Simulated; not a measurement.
## A sheet of HfS₃ under strain

A free-standing layer, 8 atoms in a cell of 3.581 × 5.070 Å at 90° (Pmmn), 5.88 Å between its outer nuclei. The program: PBE+D3(BJ), PAW, 420 eV, 8×6×1 mesh. It is strained by x per cent equally along both axes, atoms relaxed; y is the tensile stress along x per length. The small cell can't ripple, as a free sheet would under compression.

```
x (%) y (N/m)
 -4.0    -7.04
 -2.0    -3.26
  0.0     0.00
  2.0     2.86
  4.0     5.37
  7.0        ?
```

Q: Fit y = c1 x + c2 x² to the other rows, give the stiffness, and predict the missing row.

A: Least squares on the rows shown. y = 1.547 x − 0.05206 x². The stiffness C11 + C12 is 100 c1 = 155 N/m, and the parabola would peak at x = 15 %, far outside the rows, so that is no strength. At x = 7.0 the fit asked for gives 8.28 N/m. The run gave 8.59 N/m, so the fit is 0.31 N/m too low, 2 % of the span of the series, against an rms of 0.03 N/m on the fitted rows. The row lies outside the fitted range. With a term in x³ added, a fit to the same known rows predicts 8.72 N/m, a smaller miss on the other side.

Spin–orbit coupling is left out, which can shift energies with elements as heavy as these.

Run times: 7 of the runs behind this (inputs of 8 atoms) took 67 s to 3 min of wall time each (median 93 s), on 2 threads of Intel Xeon Platinum 8375C (Ice Lake) or Intel Xeon Platinum 8488C (Sapphire Rapids), where recorded. Some hosts were shared with other jobs. The program was a development build.
